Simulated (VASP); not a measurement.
# Be2C (Fm-3m) in VASP: a series of runs

Runs on Be2C. Level: BLYP. Tasks: single point, relaxation of cell and atoms.

Program: VASP 6.6.1. These are calculated values, not measurements. Logs are shortened: lines on timing, memory, paths and dates and some standing lists are left out, and cuts for length are marked.

## Step 1: The cell of the first run

Symmetry: Fm-3m, No. 225, cubic system. The conventional cell has a = 4.346 Å, b = 4.346 Å, c = 4.346 Å, α = 90.00°, β = 90.00°, γ = 90.00°. Be (site symmetry -43m) has 4 C at 1.88 Å and 6 Be at 2.17 Å within 2.5 Å. Within 2.5 Å of C (site symmetry m-3m) lie 8 Be at 1.88 Å.

## Step 2: Single point, BLYP

Input file INCAR:

```
PREC = Accurate ; ENCUT = 520
EDIFF = 1E-6 ; ISMEAR = 0
SIGMA = 0.02 ; LREAL = F
LASPH = T ; NELM = 60
ALGO = Normal ; ISIF = 2
LWAVE = F ; LCHARG = T
GGA = B5 ; ALDAX = 1.0
AGGAX = 1.0 ; AGGAC = 1.0
ALDAC = 0.0 ; LELF = T
LVHAR = T ; NBANDS = 11
```

Input file KPOINTS:

```
Automatic mesh
0
Gamma
  10 10 10
```

Input file POSCAR:

```
Be2C
1.0
    0.0000000000      2.1728283780      2.1728283780
    2.1728283780      0.0000000000      2.1728283780
    2.1728283780      2.1728283780      0.0000000000
Be C
2 1
Direct
    0.7500000000      0.7500000000      0.7500000000
    0.2500000000      0.2500000000      0.2500000000
    0.0000000000      0.0000000000      0.0000000000
```

Potentials or basis: VASP PAW PBE potentials, release 64 (Be, C).

The run is started by

```
cat potpaw_PBE.64/Be/POTCAR potpaw_PBE.64/C/POTCAR > POTCAR
mpirun -np 1 vasp_std > vasp.out
```

OUTCAR:

```text
PREC = Accurate
   ENCUT = 520
   EDIFF = 1E-6
   ISMEAR = 0
   LREAL = F
   LASPH = T
   NELM = 60
   ISIF = 2
   GGA = B5

 ion  position               nearest neighbor table
   1  0.750  0.750  0.750-   3 1.88   3 1.88   3 1.88   3 1.88   2 2.17   2 2.17   2 2.17   2 2.17
                             2 2.17   2 2.17
   2  0.250  0.250  0.250-   3 1.88   3 1.88   3 1.88   3 1.88   1 2.17   1 2.17   1 2.17   1 2.17
                             1 2.17   1 2.17
   3  0.000  0.000  0.000-   1 1.88   1 1.88   1 1.88   1 1.88   2 1.88   2 1.88   2 1.88   2 1.88

  LATTYP: Found a face centered cubic cell.
 ALAT       =     4.3456567560

  Lattice vectors:

 A1 = (   0.0000000000,   2.1728283780,   2.1728283780)
 A2 = (   2.1728283780,   0.0000000000,   2.1728283780)
 A3 = (   2.1728283780,   2.1728283780,   0.0000000000)

Analysis of symmetry for initial positions (statically):
=====================================================================
 Subroutine PRICEL returns:
 Original cell was already a primitive cell.

 Routine SETGRP: Setting up the symmetry group for a
 face centered cubic supercell.

 Subroutine GETGRP returns: Found 48 space group operations
 (whereof 48 operations were pure point group operations)
 out of a pool of 48 trial point group operations.

The static configuration has the point symmetry O_h .

Analysis of symmetry for dynamics (positions and initial velocities):
=====================================================================
 Subroutine PRICEL returns:
 Original cell was already a primitive cell.

 Routine SETGRP: Setting up the symmetry group for a
 face centered cubic supercell.

 Subroutine GETGRP returns: Found 48 space group operations
 (whereof 48 operations were pure point group operations)
 out of a pool of 48 trial point group operations.

The dynamic configuration has the point symmetry O_h .

 Subroutine INISYM returns: Found 48 space group operations
 (whereof 48 operations are pure point group operations),
 and found     1 'primitive' translations

----------------------------------------------------------------------------------------

                                     Primitive cell

  volume of cell :      20.5166

  direct lattice vectors                    reciprocal lattice vectors
     0.000000000  2.172828378  2.172828378    -0.230114815  0.230114815  0.230114815
     2.172828378  0.000000000  2.172828378     0.230114815 -0.230114815  0.230114815
     2.172828378  2.172828378  0.000000000     0.230114815  0.230114815 -0.230114815

  length of vectors
     3.072843361  3.072843361  3.072843361     0.398570551  0.398570551  0.398570551

  position of ions in fractional coordinates (direct lattice)
     0.750000000  0.750000000  0.750000000
     0.250000000  0.250000000  0.250000000
     0.000000000  0.000000000  0.000000000

  ion indices of the primitive-cell ions
   primitive index   ion index
                 1           1
                 2           2
                 3           3

----------------------------------------------------------------------------------------

 KPOINTS: Automatic mesh

Automatic generation of k-mesh.
 Grid dimensions read from file:
 generate k-points for:   10   10   10

 Generating k-lattice:

  Cartesian coordinates                     Fractional coordinates (reciprocal lattice)
    -0.023011481  0.023011481  0.023011481     0.100000000  0.000000000  0.000000000
     0.023011481 -0.023011481  0.023011481     0.000000000  0.100000000  0.000000000
     0.023011481  0.023011481 -0.023011481     0.000000000  0.000000000  0.100000000

  Length of vectors
     0.039857055  0.039857055  0.039857055

  Shift w.r.t. Gamma in fractional coordinates (k-lattice)
     0.000000000  0.000000000  0.000000000

 Subroutine IBZKPT returns following result:
 ===========================================

 Found     47 irreducible k-points:

 Following reciprocal coordinates:
            Coordinates               Weight
  0.000000  0.000000  0.000000      1.000000
  0.100000  0.000000  0.000000      8.000000
  0.200000  0.000000  0.000000      8.000000
  0.300000  0.000000  0.000000      8.000000
  0.400000  0.000000  0.000000      8.000000
  0.500000  0.000000  0.000000      4.000000
[... 16 lines left out ...]
  0.300000  0.300000  0.000000      6.000000
  0.400000  0.300000  0.000000     24.000000
 [... further k-points ...]
   k-points           NKPTS =     47   k-points in BZ     NKDIM =     47   number of bands    NBANDS=     11
   number of dos      NEDOS =    301   number of ions     NIONS =      3
   total plane-waves  NPLWV =  13824
   dimension x,y,z NGX =    24 NGY =   24 NGZ =   24
   dimension x,y,z NGXF=    48 NGYF=   48 NGZF=   48
   ions per type =               2   1
   NGX,Y,Z   is equivalent  to a cutoff of  12.98, 12.98, 12.98 a.u.
   NGXF,Y,Z  is equivalent  to a cutoff of  25.97, 25.97, 25.97 a.u.
 SYSTEM =  unknown system
   PREC   = accura    normal or accurate (medium, high low for compatibility)
   ISTART =      0    job   : 0-new  1-cont  2-samecut
   ICHARG =      2    charge: 1-file 2-atom 10-const
   ISPIN  =      1    spin polarized calculation?
   LNONCOLLINEAR =      F non collinear calculations
   LSORBIT =      F    spin-orbit coupling
   LASPH  =      T    aspherical Exc in radial PAW
   ENCUT  =  520.0 eV  38.22 Ry    6.18 a.u.   5.71  5.71  5.71*2*pi/ulx,y,z
   NELM   =     60;   NELMIN=  2; NELMDL= -5     # of ELM steps
   EDIFF  = 0.1E-05   stopping-criterion for ELM
   LREAL  =      F    real-space projection
   EDIFFG = 0.1E-04   stopping-criterion for IOM
   NSW    =      0    number of steps for IOM
   IBRION =     -1    ionic relax: 0-MD 1-quasi-New 2-CG
   NFREE  =      0    steps in history (QN), initial steepest desc. (CG)
   ISIF   =      2    stress and relaxation
   ISYM   =      2    0-nonsym 1-usesym 2-fastsym
   POTIM  = 0.5000    time-step for ionic-motion
   TEBEG  =    0.0;   TEEND  =   0.0 temperature during run
   PSTRESS=    0.0 pullay stress
   NELECT =       8.0000    total number of electrons
   NUPDOWN=      -1.0000    fix difference up-down
   EMIN   =  10.00;   EMAX   =-10.00  energy-range for DOS
   EFERMI =   0.00;   METHOD = LEGACY
   ISMEAR =     0;   SIGMA  =   0.02  broadening in eV -4-tet -1-fermi 0-gaus
   EFERMI_NEDOS =   21; number of points for ismear=-14 and -15
   IALGO  =     38    algorithm
   IMIX   =      4    mixing-type and parameters
     AMIX     =   0.40;   BMIX     =  1.00
     AMIX_MAG =   1.60;   BMIX_MAG =  1.00
  volume/ion in A,a.u.               =       6.84        46.15
  Fermi-wavevector in a.u.,A,eV,Ry     =   1.196013  2.260138 19.462430  1.430448
  Thomas-Fermi vector in A             =   2.331964
   LORBIT       =      0    0 simple, 1 ext, 2 COOP (PROOUT), +10 PAW based schemes
   GGA     = B5    functional components
   LHFCALC =     F    Hartree Fock is set to
   AEXX    =    0.0000 exact exchange contribution
   IVDW    =     0    specifies the selected vdW correction
   LEPSILON=     F    determine dielectric tensor
   LRPA    =     F    only Hartree local field effects (RPA)
 non-spin polarized calculation
 Gauss-broadening in eV      SIGMA  =   0.02
  energy-cutoff  :      520.00
  volume of cell :       20.52
 maximum number of plane-waves:       568
   NGX = 11   NGY = 11   NGZ = 11

 number of electron       8.0000000 magnetization

 Free energy of the ion-electron system (eV)
  ---------------------------------------------------
  ext. energy  EPLUGINS =         0.00000000
  ---------------------------------------------------
  free energy    TOTEN  =       -15.89638604 eV

  energy without entropy =      -15.89638604  energy(sigma->0) =      -15.89638604

 E-fermi :   8.1051     XC(G=0): -10.6875

 val. band max:        8.0175386826   @ k =   0.0000   0.0000   0.0000
 cond. band min:       9.6112794642   @ k =   0.5000   0.5000   0.0000
 fundamental gap:      1.5937407816
 Fermi energy:         8.1050780378

 k-point     1 :       0.0000    0.0000    0.0000
  band No.  band energies     occupation
      1      -6.7635      2.00000
      2       8.0175      2.00000
      3       8.0175      2.00000
      4       8.0175      2.00000
      5      12.2429      0.00000
      6      12.2429      0.00000
      7      12.2429      0.00000
      8      15.0023      0.00000
      9      21.3807      0.00000
     10      21.3807      0.00000
     11      21.3807      0.00000

 k-point     2 :       0.1000    0.0000    0.0000
  band No.  band energies     occupation
      1      -6.6074      2.00000
      2       6.7555      2.00000
      3       7.7261      2.00000
      4       7.7261      2.00000
      5      12.6710      0.00000
      6      12.6710      0.00000
      7      13.0439      0.00000
      8      15.3604      0.00000
      9      20.3510      0.00000
     10      20.3510      0.00000
     11      21.7514      0.00000

 k-point     3 :       0.2000    0.0000    0.0000
  band No.  band energies     occupation
      1      -6.1458      2.00000
      2       4.4964      2.00000
      3       7.1575      2.00000
      4       7.1575      2.00000
      5      13.4076      0.00000
      6      13.4076      0.00000
      7      13.9640      0.00000
      8      16.3090      0.00000
      9      19.4300      0.00000
     10      19.4300      0.00000
     11      22.7578      0.00000
[... 267 lines left out ...]
 k-point    23 :       0.3000    0.3000    0.0000
  band No.  band energies     occupation
      1      -4.9916      2.00000
      2       4.0224      2.00000
      3       4.4555      2.00000
      4       4.4555      2.00000
      5      11.4746      0.00000
      6      13.2713      0.00000
      7      17.5832      0.00000
      8      17.5832      0.00000
      9      20.9790      0.00000
     10      25.3451      0.00000
     11      25.3451      0.00000

 k-point    24 :       0.4000    0.3000    0.0000
  band No.  band energies     occupation
      1      -4.3499      2.00000
      2       2.6841      2.00000
      3       3.9754      2.00000
      4       4.1215      2.00000
      5      11.1324      0.00000
      6      13.8783      0.00000
      7      18.2888      0.00000
      8      18.4240      0.00000
      9      21.8855      0.00000
     10      24.8515      0.00000
     11      25.5197      0.00000

 [... further k-points ...]
[... 5 lines left out ...]
  --------------------------------------------------------------------------------------
  -------------------------------------------------------------------------------------
  Total       -0.0122486     -0.0122486     -0.0122486      0.0000000     -0.0000000      0.0000000
  in kB       -0.9565106     -0.9565106     -0.9565106      0.0000000     -0.0000000      0.0000000
  external PRESSURE =      -0.9565106 kB  Pullay stress =       0.0000000 kB

 VOLUME and BASIS-vectors are now :
 -----------------------------------------------------------------------------
  energy-cutoff  :      520.00
  volume of cell :       20.52
      direct lattice vectors                 reciprocal lattice vectors
     0.000000000  2.172828378  2.172828378    -0.230114815  0.230114815  0.230114815
     2.172828378  0.000000000  2.172828378     0.230114815 -0.230114815  0.230114815
     2.172828378  2.172828378  0.000000000     0.230114815  0.230114815 -0.230114815

 POSITION                                       TOTAL-FORCE (eV/Angst)
 -----------------------------------------------------------------------------------
      3.25924      3.25924      3.25924         0.000000      0.000000      0.000000
      1.08641      1.08641      1.08641        -0.000000     -0.000000     -0.000000
      0.00000      0.00000      0.00000        -0.000000     -0.000000      0.000000
 -----------------------------------------------------------------------------------
    total drift:                               -0.000000     -0.000000     -0.000000

  FREE ENERGIE OF THE ION-ELECTRON SYSTEM (eV)
  ---------------------------------------------------
  free  energy   TOTEN  =       -15.8963860374 eV

  energy  without entropy=      -15.8963860374  energy(sigma->0) =      -15.89638604
```

Wall time 21 s (1 thread of Intel Xeon 8259CL, shared host); peak memory 0.13 GiB.

Results:

* Free energy: -15.8964 eV
* Pressure: -0.1 GPa
* Band gap on the k mesh: 1.59 eV (least direct gap 4.23 eV)

Caveat: the PAW data sets were made with another functional, which shifts forces and pressure a little.

## Step 3: Relaxation of cell and atoms, BLYP

This run uses another cell than the first one, of 6.74 Å³/atom.

Input file INCAR:

```
SYSTEM = Be2C
PREC = Accurate
ENCUT = 600
EDIFF = 1E-6
ISMEAR = 0
SIGMA = 0.02
LREAL = .False.
LASPH = .True.
NELM = 80
ALGO = Normal
ISIF = 3
LWAVE = .False.
LCHARG = .False.
GGA = B5
ALDAX = 1.0
AGGAX = 1.0
AGGAC = 1.0
ALDAC = 0.0
IBRION = 2
NSW = 80
EDIFFG = -0.005
```

Input file KPOINTS:

```
Automatic mesh
0
Gamma
  10 10 10
  0 0 0
```

Input file POSCAR:

```
Be2C
1.0
    0.0000000000      2.1622559729      2.1622559729
    2.1622559729      0.0000000000      2.1622559729
    2.1622559729      2.1622559729      0.0000000000
Be C
2 1
Direct
    0.7500000000      0.7500000000      0.7500000000
    0.2500000000      0.2500000000      0.2500000000
    0.0000000000      0.0000000000      0.0000000000
```

Potentials or basis: VASP PAW PBE potentials, release 64 (Be, C).

The run is started by

```
cat potpaw_PBE.64/Be/POTCAR potpaw_PBE.64/C/POTCAR > POTCAR
mpirun -np 1 vasp_std > vasp.out
```

OUTCAR:

```text
SYSTEM = Be2C
   PREC = Accurate
   ENCUT = 600
   EDIFF = 1E-6
   ISMEAR = 0
   LREAL = .False.
   LASPH = .True.
   NELM = 80
   ISIF = 3
   GGA = B5
   IBRION = 2
   NSW = 80
   EDIFFG = -0.005

 ion  position               nearest neighbor table
   1  0.750  0.750  0.750-   3 1.87   3 1.87   3 1.87   3 1.87   2 2.16   2 2.16   2 2.16   2 2.16
                             2 2.16   2 2.16
   2  0.250  0.250  0.250-   3 1.87   3 1.87   3 1.87   3 1.87   1 2.16   1 2.16   1 2.16   1 2.16
                             1 2.16   1 2.16
   3  0.000  0.000  0.000-   1 1.87   1 1.87   1 1.87   2 1.87   2 1.87   2 1.87   2 1.87   1 1.87

  LATTYP: Found a face centered cubic cell.
 ALAT       =     4.3245119458

  Lattice vectors:

 A1 = (   0.0000000000,   2.1622559729,   2.1622559729)
 A2 = (   2.1622559729,   0.0000000000,   2.1622559729)
 A3 = (   2.1622559729,   2.1622559729,   0.0000000000)

Analysis of symmetry for initial positions (statically):
=====================================================================
 Subroutine PRICEL returns:
 Original cell was already a primitive cell.

 Routine SETGRP: Setting up the symmetry group for a
 face centered cubic supercell.
[... 177 lines left out ...]
  -------------------------------------------------------------------------------------
  Total        0.3436859      0.3436859      0.3436859      0.0000000     -0.0000000      0.0000000
  in kB       27.2346000     27.2346000     27.2346000      0.0000000     -0.0000000      0.0000000
  external PRESSURE =      27.2346000 kB  Pullay stress =       0.0000000 kB
[... 61 lines left out ...]
--------------------------------------- Ionic step        3  -------------------------------------------

 number of electron       8.0000000 magnetization

 Free energy of the ion-electron system (eV)
  ---------------------------------------------------
  ext. energy  EPLUGINS =         0.00000000
  ---------------------------------------------------
  free energy    TOTEN  =       -15.89698046 eV

  energy without entropy =      -15.89698046  energy(sigma->0) =      -15.89698046

 E-fermi :   8.1845     XC(G=0): -10.6918

 val. band max:        8.0278557902   @ k =   0.0000   0.0000   0.0000
 cond. band min:       9.6222923469   @ k =   0.5000   0.5000   0.0000
 fundamental gap:      1.5944365566
 Fermi energy:         8.1845169775

 k-point     1 :       0.0000    0.0000    0.0000
  band No.  band energies     occupation
      1      -6.7612      2.00000
      2       8.0279      2.00000
      3       8.0279      2.00000
      4       8.0279      2.00000
      5      12.2557      0.00000
      6      12.2557      0.00000
      7      12.2557      0.00000
      8      15.0248      0.00000
[... 243 lines left out ...]
 k-point    24 :       0.4000    0.3000    0.0000
  band No.  band energies     occupation
      1      -4.3460      2.00000
      2       2.6910      2.00000
      3       3.9824      2.00000
      4       4.1279      2.00000
      5      11.1446      0.00000
      6      13.8953      0.00000
      7      18.3069      0.00000
      8      18.4433      0.00000

 [... further k-points ...]
[... 5 lines left out ...]
  --------------------------------------------------------------------------------------
  -------------------------------------------------------------------------------------
  Total       -0.0001413     -0.0001413     -0.0001413     -0.0000000     -0.0000000      0.0000000
  in kB       -0.0110443     -0.0110443     -0.0110443     -0.0000000     -0.0000000      0.0000000
  external PRESSURE =      -0.0110443 kB  Pullay stress =       0.0000000 kB
[... 18 lines left out ...]
  FREE ENERGIE OF THE ION-ELECTRON SYSTEM (eV)
  ---------------------------------------------------
  free  energy   TOTEN  =       -15.8969804560 eV

  energy  without entropy=      -15.8969804560  energy(sigma->0) =      -15.89698046

 reached required accuracy - stopping structural energy minimisation
```

Wall time 38 s (1 thread of Intel Xeon 8259CL, shared host); peak memory 0.14 GiB.

Results:

- Free energy: -15.8970 eV
- Relaxed volume: 6.83 Å³/atom
- Relaxed cell: a = 3.072 Å, b = 3.072 Å, c = 3.072 Å, α = 60.00°, β = 60.00°, γ = 60.00°
- Space group after relaxing (to 0.1 Å): Fm-3m (No. 225)
- Energy gained by relaxing: 0.8 meV/atom
- Ionic steps: 3
- Pressure after relaxing: 0.0 GPa
- Band gap on the k mesh: 1.59 eV (least direct gap 4.23 eV)

Step by step:
```csv
step,energy change (eV),largest force (eV/Å),pressure (GPa),volume (Å³)
1,0.0000,0.0000,2.72,20.22
2,-0.0022,0.0000,-0.58,20.56
3,-0.0023,0.0000,0.00,20.49
```

Final structure:
```
CELL_PARAMETERS angstrom
0.00000 2.17202 2.17202
2.17202 0.00000 2.17202
2.17202 2.17202 0.00000
ATOMIC_POSITIONS crystal
Be 0.75000 0.75000 0.75000
Be 0.25000 0.25000 0.25000
C 0.00000 0.00000 0.00000
```

Levels at points of the mesh, in eV from the valence-band top:
| k point | band 2 | band 3 | band 4 | band 5 | band 6 | band 7 |
| --- | --- | --- | --- | --- | --- | --- |
| (0.00, 0.00, 0.00) | 0.00 | 0.00 | 0.00 | 4.23 | 4.23 | 4.23 |
| (0.50, 0.00, 0.00) | -8.44 | -1.79 | -1.79 | 5.20 | 5.20 | 7.09 |
| (0.50, 0.50, 0.00) | -6.59 | -4.59 | -4.59 | 1.59 | 5.84 | 13.24 |

Caveat: the PAW data sets were made with another functional, which shifts forces and pressure a little. A k mesh can miss the band edges.
